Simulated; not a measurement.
**Calculated coordination and ⁴¹K quadrupole coupling for K3HS2O8**

Cell: a computed structure from the Materials Project (it need not be an observed phase), atoms as given.

Space group C2/c (No. 15); a = 15.0110, b = 5.7769, c = 9.9482 Å, β = 102.85°.

| site | Wyckoff | site symmetry | x | y | z |
| --- | --- | --- | --- | --- | --- |
| K1 | 4e | 2 | 0.5000 | 0.2529 | 0.2500 |
| K3 | 8f | 1 | 0.6925 | 0.7295 | 0.1523 |
| H | 4b | -1 | 0.5000 | 0.0000 | 0.5000 |
| S | 8f | 1 | 0.3841 | 0.2236 | 0.5370 |
| O13 | 8f | 1 | 0.3457 | 0.0222 | 0.5968 |
| O17 | 8f | 1 | 0.8730 | 0.9415 | 0.6085 |
| O21 | 8f | 1 | 0.4888 | 0.8205 | 0.0582 |
| O25 | 8f | 1 | 0.3474 | 0.7603 | 0.8860 |

One atom of each set is listed; the run and its k-mesh use a cell of 28 atoms with edges of 8.04, 8.04, 9.95 Å.

Level of theory: DFT, PBE, plane waves and PAW, scalar-relativistic, 420 eV cutoff, Γ-centred 4×4×3 k-points, Fermi–Dirac smearing 0.02 eV.

Q(⁴¹K) = 73.40 mb.

Task: Rank these K sites by |C_Q|, smallest first.
A. K3: 10 O at 2.88–3.42 Å; also 3 K at 3.69–3.81 Å
B. K1: 10 O at 2.75–3.14 Å

Result: A (1.34 MHz, η = 0.38), B (2.67 MHz, η = 0.30).

Like point charges on the first shell alone (each adding as 1/d³) would give the same order.

Run time: the run behind this (28 atoms in its input) took 97 s on one thread of Arm Neoverse V2. The command was `dft run input.yaml --threads 1 --pin off --max-ram 2560MiB --backend cpu --events-out ev --progress --plain --runs-dir out`. The host was shared, so the time is rough. The program was a development build.
